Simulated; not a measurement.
**TiPt: equation of state**

How stiff is TiPt, and at what volume does the pressure vanish? The cell is scaled evenly, atoms carried along, and solved with LAPW, PAW and all-electron datasets made for the crystal.

Method: DFT PBEsol, scalar-relativistic.

### Step 1. The starting structure

The structure is cubic, space group Pm-3m (No. 221). Conventional cell: a = 3.192 Å, b = 3.192 Å, c = 3.192 Å, α = 90.00°, β = 90.00°, γ = 90.00°. Ti (site symmetry m-3m) has 8 Pt at 2.76 Å as nearest neighbours. Pt (site symmetry m-3m) is surrounded by 8 Ti at 2.76 Å.

Coordinates:

```
Ti Pt
1.0
     3.19200    0.00000    0.00000
     0.00000    3.19200    0.00000
     0.00000    0.00000    3.19200
Ti Pt
1 1
Direct
  0.50000 0.50000 0.50000
  0.00000 0.00000 0.00000
```

Atoms are numbered in the order of the input: Ti1, Pt2.

### Step 2. Volume × 0.94, LAPW

Contents of input.yaml:

```yaml
crystal:
  lattice:
    - [3.126838859, 0.0, 0.0]
    - [0.0, 3.126838859, 0.0]
    - [0.0, 0.0, 3.126838859]
  atoms:
    - { symbol: Ti, position: [0.5, 0.5, 0.5] }
    - { symbol: Pt, position: [0.0, 0.0, 0.0] }
kpoints:
  mp_grid: { grid: [10, 10, 10] }
  band_path:
    path:
      - [0.0, 0.0, 0.0]
      - [0.0, 0.5, 0.0]
      - [0.5, 0.5, 0.0]
      - [0.0, 0.0, 0.0]
      - [0.5, 0.5, 0.5]
      - [0.0, 0.5, 0.0]
      - [0.5, 0.5, 0.5]
      - [0.5, 0.5, 0.0]
    npoints: 5
scf:
  occupations: { method: fermi_dirac, width: 0.05 }
hamiltonian:
  xc: pbesol
  pseudopotentials: { kind: all_electron, lapw: { basis_error: 0.0005 } }
output:
  forces: true
  stress: true
  eigenvalues: true
```

Run with:

```sh
$ dft run input.yaml --threads 1 --pin off --max-ram 3072MiB --backend cpu --events-out ev --progress --plain --runs-dir out
```

Output, cut to the lines that bear on the results:

```text
LAPW: plane waves up to 8.668 Å⁻¹, error target 5.0e-4 eV per atom; small_component_spin mean_spin; Ti in spheres of 1.313 Å, 12 of its electrons in bands, Dirac shells []; Pt in spheres of 1.395 Å, 42 of its electrons in bands, Dirac shells []
[...]
Pseudopotentials: kind: all_electron
Pseudopotential: Ti, LAPW, valence charge 12, Koelling and Harmon's equation, gaussian nucleus
Pseudopotential: Pt, LAPW, valence charge 42, Koelling and Harmon's equation, gaussian nucleus
Functional definition: PBEsol
[...]
Crystal: 2 atoms, lattice volume = 30.571 Å³
Basis set: ecut = 286.28048923251646 eV, 341 PW (Γ), exchange–correlation at level 2
Bands: 33, of which v1, the nominal top of the filled ones, is band 27 counted from 1 (26 counted from 0)
Symmetry: 48 space group operations
Space group: Pm-3m (ITA 221), of the structure as read, at distance tolerance 3.1e-5 Å
k-points: 56 of 1000
[...]
SCF iter   1: F=—  HF=-524028.434304 eV  |F-HF|=—  |Δ(HF+E_count)|=         —  Δρ=5.69e-2  dr2=1.30e0  ethr=2.41e-3  ⟨swp⟩=2.0  Hψ=11935  notcnv=0
[...]
the basis was enlarged: its passes take 339.0 KiB over the memory plan, 1 of 1 planned eigensolver slots
[...]
SCF iter  10: F=-524027.299128 eV  HF=-524027.299128 eV  |F-HF|=1.90e-8  |Δ(HF+E_count)|=   6.08e-6  Δρ=1.69e-5  dr2=9.64e-8  ethr=4.26e-8  ⟨swp⟩=2.0  Hψ=5481  notcnv=0
[...]
NSCF: frozen V_eff on 36 k-points
SCF converged after 10 iterations
Free energy (F): -524027.299128 eV
[...]
E sigma→0 (E₀):  -524027.288831 eV
Entropy (-TS):   -0.020593 eV (-10.296 meV/atom)
Fermi energy:    22.566672 eV
[...]
--- Forces (eV/Å), atoms counted from 1 ---
  atom   1  Ti    -0.00000000     0.00000000    -0.00000000
  atom   2  Pt    -0.00000000     0.00000000     0.00000000
[...]
--- Stress (GPa, compression-positive) ---
        2.855594       0.000000       0.000000
        0.000000       2.855594       0.000000
        0.000000       0.000000       2.855594
  P = ⅓ Tr σ = 2.8556 GPa (28.556 kbar)
--- Band table (eV; the first three rows and the last of 56) ---
[...]
```

Wall time 23 s (1 thread of Arm Neoverse V2, shared host); peak memory 0.4 GiB.

This run gives: pressure 2.86 GPa; no gap.

### Step 3. Volume × 0.94, PAW

Contents of input.yaml:

```yaml
crystal:
  lattice:
    - [3.126838859, 0.0, 0.0]
    - [0.0, 3.126838859, 0.0]
    - [0.0, 0.0, 3.126838859]
  atoms:
    - { symbol: Ti, position: [0.5, 0.5, 0.5] }
    - { symbol: Pt, position: [0.0, 0.0, 0.0] }
kpoints:
  mp_grid: { grid: [10, 10, 10] }
scf:
  occupations: { method: fermi_dirac, width: 0.05 }
hamiltonian:
  xc: pbesol
  pseudopotentials: { kind: paw }
output:
  forces: true
  stress: true
  eigenvalues: true
  efg: { contact_densities: true }
```

Run with:

```sh
$ dft run input.yaml --threads 1 --pin off --max-ram 3072MiB --backend cpu --events-out ev --progress --plain --runs-dir out
```

Output, cut to the lines that bear on the results:

```text
Pt: output.efg is read without spin–orbit coupling, which moves field gradients at and beside such atoms by some per cent and up to a factor of two; PAW files take it under magnetization.noncollinear and magnetization.spin_orbit
[...]
Pseudopotentials: kind: paw
Pseudopotential: Ti, paw, valence charge 12, recommended cutoff 420 eV (normal)
Pseudopotential: Pt, paw, valence charge 18, recommended cutoff 420 eV (normal)
[... 1 set-up line as earlier in the session ...]
[...]
Crystal: 2 atoms, lattice volume = 30.571 Å³
Basis set: ecut = 420 eV, 619 PW (Γ), exchange–correlation on 48×48×48 points (8 copies of the dense FFT grid, shifted against one another)
Bands: 19, of which v1, the nominal top of the filled ones, is band 15 counted from 1 (14 counted from 0)
[... 2 set-up lines as earlier in the session ...]
k-points: 56 of 1000
[...]
  atom   1  Ti     0.00000000     0.00000000     0.00000000
  atom   2  Pt    -0.00000000     0.00000000     0.00000000
[...]
--- Stress (GPa, compression-positive) ---
        2.873553       0.000000       0.000000
        0.000000       2.873553       0.000000
        0.000000       0.000000       2.873553
  P = ⅓ Tr σ = 2.8736 GPa (28.736 kbar)
--- PAW observables at the nuclei: V_zz in 10²¹ V/m², potentials from the cell's mean, atoms counted from 1 ---
  atom   1  Ti V_zz =    +0.000000   η = 0.0000   by run symmetry: forbidden
            electrostatic potential = -2539.181517 V   contact ρ = 56642.085067 e/Å³
  atom   2  Pt V_zz =    -0.000000   η = 0.0000   by run symmetry: forbidden
            electrostatic potential = -16122.585754 V   contact ρ = 12069589.066550 e/Å³
--- Band table (eV; the first three rows and the last of 56) ---
  k-point 0: bands = ["-79.3505", "-37.6501", "-33.5097", "-33.5097", "-33.5097", "-13.9111", "-13.9111", "-13.9111", "10.5952", "13.6012", "13.6012", "16.4837", "16.4837", "16.4837", "20.3197", "20.3197", "22.0551", "22.0551", "22.0551"]
[...]
```

It took 3.6 s on 1 thread of Arm Neoverse V2, shared host; peak memory 0.38 GiB.

Result: pressure 2.87 GPa; no gap.

### Step 4. Volume × 0.94, crystal datasets

input.yaml: that of step 3 with these lines changed.

```diff
@@ -14,3 +14,3 @@
   xc: pbesol
-  pseudopotentials: { kind: paw }
+  pseudopotentials: { kind: all_electron, datasets: crystal }
 output:
```

Run with:

```sh
$ dft run input.yaml --threads 1 --pin off --max-ram 3072MiB --backend cpu --events-out ev --progress --plain --runs-dir out
```

Output, cut to the lines that bear on the results:

```text
[...]
band count auto-derived: 13 (N_el = 14.0; filled up to band 7; 11 by the electrons, moments and atoms)
Pt: output.efg is read without spin–orbit coupling, which moves field gradients at and beside such atoms by some per cent and up to a factor of two; PAW files take it under magnetization.noncollinear and magnetization.spin_orbit
[...]
[... 1 set-up line as earlier in the session ...]
Pseudopotential: Ti, paw, valence charge 12, recommended cutoff 280 eV (normal), Koelling and Harmon's equation, gaussian nucleus
Pseudopotential: Pt, paw, valence charge 18, recommended cutoff 280 eV (normal), Koelling and Harmon's equation, gaussian nucleus
[... 1 set-up line as earlier in the session ...]
[...]
Crystal: 2 atoms, lattice volume = 30.571 Å³
Basis set: ecut = 280 eV, 341 PW (Γ), exchange–correlation on 36×36×36 points (8 copies of the dense FFT grid, shifted against one another)
[...]
  atom   1  Ti     0.00000000    -0.00000000     0.00000000
  atom   2  Pt    -0.00000000     0.00000000     0.00000000
[...]
--- Stress (GPa, compression-positive) ---
        2.860239      -0.000000       0.000000
       -0.000000       2.860239       0.000000
        0.000000       0.000000       2.860239
  P = ⅓ Tr σ = 2.8602 GPa (28.602 kbar)
  It holds what live shells' own plane waves past their cutoff add
--- PAW observables at the nuclei: V_zz in 10²¹ V/m², potentials from the cell's mean, atoms counted from 1 ---
  atom   1  Ti V_zz =    -0.000000   η = 0.0000   by run symmetry: forbidden
            electrostatic potential = -2537.702165 V   contact ρ = 56689.042230 e/Å³
  atom   2  Pt V_zz =    +0.000000   η = 0.0000   by run symmetry: forbidden
            electrostatic potential = -16119.697642 V   contact ρ = 12062455.757602 e/Å³
--- Band table (eV; the first three rows and the last of 56) ---
  k-point 0: bands = ["13.5399", "16.5468", "16.5468", "19.4313", "19.4313", "19.4313", "23.2670", "23.2670", "25.0014", "25.0014", "25.0014"]
[...]
```

It took 7.1 s on 1 thread of Arm Neoverse V2, shared host; peak memory 0.49 GiB.

This run gives: pressure 2.86 GPa; no gap.

### Step 5. Volume × 0.98, LAPW

Contents of input.yaml:

```yaml
crystal:
  lattice:
    - [3.1705765357, 0.0, 0.0]
    - [0.0, 3.1705765357, 0.0]
    - [0.0, 0.0, 3.1705765357]
  atoms:
    - { symbol: Ti, position: [0.5, 0.5, 0.5] }
    - { symbol: Pt, position: [0.0, 0.0, 0.0] }
kpoints:
  mp_grid: { grid: [10, 10, 10] }
  band_path:
    path:
      - [0.0, 0.0, 0.0]
      - [0.0, 0.5, 0.0]
      - [0.5, 0.5, 0.0]
      - [0.0, 0.0, 0.0]
      - [0.5, 0.5, 0.5]
      - [0.0, 0.5, 0.0]
      - [0.5, 0.5, 0.5]
      - [0.5, 0.5, 0.0]
    npoints: 5
scf:
  occupations: { method: fermi_dirac, width: 0.05 }
hamiltonian:
  xc: pbesol
  pseudopotentials: { kind: all_electron, lapw: { basis_error: 0.0005 } }
output:
  forces: true
  stress: true
  eigenvalues: true
```

Run with:

```sh
$ dft run input.yaml --threads 1 --pin off --max-ram 3072MiB --backend cpu --events-out ev --progress --plain --runs-dir out
```

Output, cut to the lines that bear on the results:

```text
LAPW: plane waves up to 8.537 Å⁻¹, error target 5.0e-4 eV per atom; small_component_spin mean_spin; Ti in spheres of 1.333 Å, 12 of its electrons in bands, Dirac shells []; Pt in spheres of 1.413 Å, 42 of its electrons in bands, Dirac shells []
[...]
[... 4 set-up lines as earlier in the session ...]
[...]
Crystal: 2 atoms, lattice volume = 31.872 Å³
Basis set: ecut = 277.66126518598946 eV, 341 PW (Γ), exchange–correlation at level 2
Bands: 33, of which v1, the nominal top of the filled ones, is band 27 counted from 1 (26 counted from 0)
[... 1 set-up line as earlier in the session ...]
Space group: Pm-3m (ITA 221), of the structure as read, at distance tolerance 3.2e-5 Å
k-points: 56 of 1000
[...]
the basis was enlarged: its passes take 339.0 KiB over the memory plan, 1 of 1 planned eigensolver slots
[...]
SCF iter  11: F=-524027.287768 eV  HF=-524027.287768 eV  |F-HF|=2.17e-8  |Δ(HF+E_count)|=   2.44e-9  Δρ=4.46e-6  dr2=4.82e-9  ethr=3.32e-10  ⟨swp⟩=2.0  Hψ=5487  notcnv=0
[...]
NSCF: frozen V_eff on 36 k-points
SCF converged after 11 iterations
Free energy (F): -524027.287768 eV
[...]
E sigma→0 (E₀):  -524027.277461 eV
Entropy (-TS):   -0.020616 eV (-10.308 meV/atom)
Fermi energy:    21.462563 eV
[...]
--- Forces (eV/Å), atoms counted from 1 ---
  atom   1  Ti    -0.00000000     0.00000000    -0.00000000
  atom   2  Pt    -0.00000000    -0.00000000    -0.00000000
[...]
--- Stress (GPa, compression-positive) ---
       -5.340025       0.000000       0.000000
        0.000000      -5.340025       0.000000
        0.000000       0.000000      -5.340025
  P = ⅓ Tr σ = -5.3400 GPa (-53.400 kbar)
--- Band table (eV; the first three rows and the last of 56) ---
[...]
```

Run time: 24 s. Hardware: 1 thread of Arm Neoverse V2, shared host; peak memory 0.4 GiB.

Result: pressure -5.34 GPa; no gap.

### Step 6. Volume × 0.98, PAW

Contents of input.yaml:

```yaml
crystal:
  lattice:
    - [3.1705765357, 0.0, 0.0]
    - [0.0, 3.1705765357, 0.0]
    - [0.0, 0.0, 3.1705765357]
  atoms:
    - { symbol: Ti, position: [0.5, 0.5, 0.5] }
    - { symbol: Pt, position: [0.0, 0.0, 0.0] }
kpoints:
  mp_grid: { grid: [10, 10, 10] }
scf:
  occupations: { method: fermi_dirac, width: 0.05 }
hamiltonian:
  xc: pbesol
  pseudopotentials: { kind: paw }
output:
  forces: true
  stress: true
  eigenvalues: true
  efg: { contact_densities: true }
  write_density: true
  write_potential: true
  elf: true
  volumetric_format: npy
```

Run with:

```sh
$ dft run input.yaml --threads 1 --pin off --max-ram 3072MiB --backend cpu --events-out ev --progress --plain --runs-dir out
```

Output, cut to the lines that bear on the results:

```text
Pt: output.efg is read without spin–orbit coupling, which moves field gradients at and beside such atoms by some per cent and up to a factor of two; PAW files take it under magnetization.noncollinear and magnetization.spin_orbit
[...]
[... 4 set-up lines as earlier in the session ...]
[...]
Crystal: 2 atoms, lattice volume = 31.872 Å³
Basis set: ecut = 420 eV, 619 PW (Γ), exchange–correlation on 48×48×48 points (8 copies of the dense FFT grid, shifted against one another)
Bands: 19, of which v1, the nominal top of the filled ones, is band 15 counted from 1 (14 counted from 0)
[... 2 set-up lines as earlier in the session ...]
k-points: 56 of 1000
[...]
  atom   2  Pt    -0.00000000     0.00000000    -0.00000000
[...]
--- Stress (GPa, compression-positive) ---
       -5.325671       0.000000       0.000000
        0.000000      -5.325671       0.000000
        0.000000       0.000000      -5.325671
  P = ⅓ Tr σ = -5.3257 GPa (-53.257 kbar)
--- PAW observables at the nuclei: V_zz in 10²¹ V/m², potentials from the cell's mean, atoms counted from 1 ---
  atom   1  Ti V_zz =    +0.000000   η = 0.0000   by run symmetry: forbidden
            electrostatic potential = -2537.913755 V   contact ρ = 56641.624929 e/Å³
  atom   2  Pt V_zz =    +0.000000   η = 0.0000   by run symmetry: forbidden
            electrostatic potential = -16121.556920 V   contact ρ = 12069565.940503 e/Å³
--- Band table (eV; the first three rows and the last of 56) ---
  k-point 0: bands = ["-80.2021", "-38.7153", "-34.3560", "-34.3560", "-34.3560", "-14.9750", "-14.9750", "-14.9750", "9.8895", "12.9517", "12.9517", "15.6439", "15.6439", "15.6439", "19.2962", "19.2962", "20.9213", "20.9213", "20.9213"]
[...]
```

Wall time 4.2 s (1 thread of Arm Neoverse V2, shared host); peak memory 0.4 GiB.

This run gives: pressure -5.33 GPa; no gap.

### Step 7. Volume × 0.98, crystal datasets

input.yaml: that of step 6 with these lines changed.

```diff
@@ -14,3 +14,3 @@
   xc: pbesol
-  pseudopotentials: { kind: paw }
+  pseudopotentials: { kind: all_electron, datasets: crystal }
 output:
@@ -20,5 +20 @@
   efg: { contact_densities: true }
-  write_density: true
-  write_potential: true
-  elf: true
-  volumetric_format: npy
```

Run with:

```sh
$ dft run input.yaml --threads 1 --pin off --max-ram 3072MiB --backend cpu --events-out ev --progress --plain --runs-dir out
```

Output, cut to the lines that bear on the results:

```text
[...]
band count auto-derived: 13 (N_el = 14.0; filled up to band 7; 11 by the electrons, moments and atoms)
Pt: output.efg is read without spin–orbit coupling, which moves field gradients at and beside such atoms by some per cent and up to a factor of two; PAW files take it under magnetization.noncollinear and magnetization.spin_orbit
[...]
[... 1 set-up line as earlier in the session ...]
Pseudopotential: Ti, paw, valence charge 12, recommended cutoff 260 eV (normal), Koelling and Harmon's equation, gaussian nucleus
Pseudopotential: Pt, paw, valence charge 18, recommended cutoff 260 eV (normal), Koelling and Harmon's equation, gaussian nucleus
[... 1 set-up line as earlier in the session ...]
[...]
Crystal: 2 atoms, lattice volume = 31.872 Å³
Basis set: ecut = 260 eV, 305 PW (Γ), exchange–correlation on 36×36×36 points (8 copies of the dense FFT grid, shifted against one another)
[...]
  atom   1  Ti     0.00000000    -0.00000000     0.00000000
  atom   2  Pt    -0.00000000     0.00000000    -0.00000000
[...]
--- Stress (GPa, compression-positive) ---
       -5.336666      -0.000000       0.000000
       -0.000000      -5.336666       0.000000
        0.000000       0.000000      -5.336666
  P = ⅓ Tr σ = -5.3367 GPa (-53.367 kbar)
  It holds what live shells' own plane waves past their cutoff add
--- PAW observables at the nuclei: V_zz in 10²¹ V/m², potentials from the cell's mean, atoms counted from 1 ---
  atom   1  Ti V_zz =    +0.000000   η = 0.0000   by run symmetry: forbidden
            electrostatic potential = -2536.443355 V   contact ρ = 56688.576069 e/Å³
  atom   2  Pt V_zz =    +0.000000   η = 0.0000   by run symmetry: forbidden
            electrostatic potential = -16118.689642 V   contact ρ = 12062432.451563 e/Å³
--- Band table (eV; the first three rows and the last of 56) ---
  k-point 0: bands = ["12.7132", "15.7762", "15.7762", "18.4704", "18.4704", "18.4704", "22.1224", "22.1224", "23.7466", "23.7466", "23.7466"]
[...]
```

It took 6.9 s on 1 thread of Arm Neoverse V2, shared host; peak memory 0.48 GiB.

Result: pressure -5.34 GPa; no gap.

### Step 8. Volume × 1.01, LAPW

Contents of input.yaml:

```yaml
crystal:
  lattice:
    - [3.2026047291, 0.0, 0.0]
    - [0.0, 3.2026047291, 0.0]
    - [0.0, 0.0, 3.2026047291]
  atoms:
    - { symbol: Ti, position: [0.5, 0.5, 0.5] }
    - { symbol: Pt, position: [0.0, 0.0, 0.0] }
kpoints:
  mp_grid: { grid: [10, 10, 10] }
  band_path:
    path:
      - [0.0, 0.0, 0.0]
      - [0.0, 0.5, 0.0]
      - [0.5, 0.5, 0.0]
      - [0.0, 0.0, 0.0]
      - [0.5, 0.5, 0.5]
      - [0.0, 0.5, 0.0]
      - [0.5, 0.5, 0.5]
      - [0.5, 0.5, 0.0]
    npoints: 5
scf:
  occupations: { method: fermi_dirac, width: 0.05 }
hamiltonian:
  xc: pbesol
  pseudopotentials: { kind: all_electron, lapw: { basis_error: 0.0005 } }
output:
  forces: true
  stress: true
  eigenvalues: true
```

Run with:

```sh
$ dft run input.yaml --threads 1 --pin off --max-ram 3072MiB --backend cpu --events-out ev --progress --plain --runs-dir out
```

Output, cut to the lines that bear on the results:

```text
LAPW: plane waves up to 8.443 Å⁻¹, error target 5.0e-4 eV per atom; small_component_spin mean_spin; Ti in spheres of 1.347 Å, 12 of its electrons in bands, Dirac shells []; Pt in spheres of 1.427 Å, 42 of its electrons in bands, Dirac shells []
[...]
[... 4 set-up lines as earlier in the session ...]
[...]
Crystal: 2 atoms, lattice volume = 32.848 Å³
Basis set: ecut = 271.5866048968315 eV, 341 PW (Γ), exchange–correlation at level 2
Bands: 33, of which v1, the nominal top of the filled ones, is band 27 counted from 1 (26 counted from 0)
[... 2 set-up lines as earlier in the session ...]
k-points: 56 of 1000
[...]
the basis was enlarged: its passes take 339.0 KiB over the memory plan, 1 of 1 planned eigensolver slots
[...]
SCF iter  11: F=-524027.239536 eV  HF=-524027.239536 eV  |F-HF|=9.90e-10  |Δ(HF+E_count)|=   4.66e-8  Δρ=3.22e-6  dr2=4.46e-9  ethr=3.92e-10  ⟨swp⟩=2.0  Hψ=5494  notcnv=0
[...]
NSCF: frozen V_eff on 36 k-points
SCF converged after 11 iterations
Free energy (F): -524027.239536 eV
[...]
E sigma→0 (E₀):  -524027.229115 eV
Entropy (-TS):   -0.020843 eV (-10.421 meV/atom)
Fermi energy:    20.691582 eV
[...]
--- Forces (eV/Å), atoms counted from 1 ---
  atom   1  Ti    -0.00000000     0.00000000     0.00000000
  atom   2  Pt    -0.00000000    -0.00000000    -0.00000000
[...]
--- Stress (GPa, compression-positive) ---
      -10.354112      -0.000000       0.000000
       -0.000000     -10.354112       0.000000
        0.000000       0.000000     -10.354112
  P = ⅓ Tr σ = -10.3541 GPa (-103.541 kbar)
--- Band table (eV; the first three rows and the last of 56) ---
[...]
```

Wall time 24 s (1 thread of Arm Neoverse V2, shared host); peak memory 0.4 GiB.

Result: pressure -10.35 GPa; no gap.

### Step 9. Volume × 1.01, PAW

Contents of input.yaml:

```yaml
crystal:
  lattice:
    - [3.2026047291, 0.0, 0.0]
    - [0.0, 3.2026047291, 0.0]
    - [0.0, 0.0, 3.2026047291]
  atoms:
    - { symbol: Ti, position: [0.5, 0.5, 0.5] }
    - { symbol: Pt, position: [0.0, 0.0, 0.0] }
kpoints:
  mp_grid: { grid: [10, 10, 10] }
scf:
  occupations: { method: fermi_dirac, width: 0.05 }
hamiltonian:
  xc: pbesol
  pseudopotentials: { kind: paw }
output:
  forces: true
  stress: true
  eigenvalues: true
  efg: { contact_densities: true }
```

Run with:

```sh
$ dft run input.yaml --threads 1 --pin off --max-ram 3072MiB --backend cpu --events-out ev --progress --plain --runs-dir out
```

Output, cut to the lines that bear on the results:

```text
Pt: output.efg is read without spin–orbit coupling, which moves field gradients at and beside such atoms by some per cent and up to a factor of two; PAW files take it under magnetization.noncollinear and magnetization.spin_orbit
[...]
[... 4 set-up lines as earlier in the session ...]
[...]
Crystal: 2 atoms, lattice volume = 32.848 Å³
Basis set: ecut = 420 eV, 619 PW (Γ), exchange–correlation on 48×48×48 points (8 copies of the dense FFT grid, shifted against one another)
Bands: 19, of which v1, the nominal top of the filled ones, is band 15 counted from 1 (14 counted from 0)
[... 2 set-up lines as earlier in the session ...]
k-points: 56 of 1000
[...]
  atom   2  Pt    -0.00000000     0.00000000    -0.00000000
[...]
--- Stress (GPa, compression-positive) ---
      -10.343577       0.000000       0.000000
        0.000000     -10.343577       0.000000
        0.000000       0.000000     -10.343577
  P = ⅓ Tr σ = -10.3436 GPa (-103.436 kbar)
--- PAW observables at the nuclei: V_zz in 10²¹ V/m², potentials from the cell's mean, atoms counted from 1 ---
  atom   1  Ti V_zz =    +0.000000   η = 0.0000   by run symmetry: forbidden
            electrostatic potential = -2537.030547 V   contact ρ = 56641.284750 e/Å³
  atom   2  Pt V_zz =    -0.000000   η = 0.0000   by run symmetry: forbidden
            electrostatic potential = -16120.839196 V   contact ρ = 12069549.655564 e/Å³
--- Band table (eV; the first three rows and the last of 56) ---
  k-point 0: bands = ["-80.7979", "-39.4602", "-34.9484", "-34.9484", "-34.9484", "-15.7188", "-15.7188", "-15.7188", "9.4012", "12.4945", "12.4945", "15.0559", "15.0559", "15.0559", "18.5801", "18.5801", "20.1297", "20.1297", "20.1297"]
[...]
```

It took 3.6 s on 1 thread of Arm Neoverse V2, shared host; peak memory 0.38 GiB.

Result: pressure -10.34 GPa; no gap.

[end of part 1 of 2]
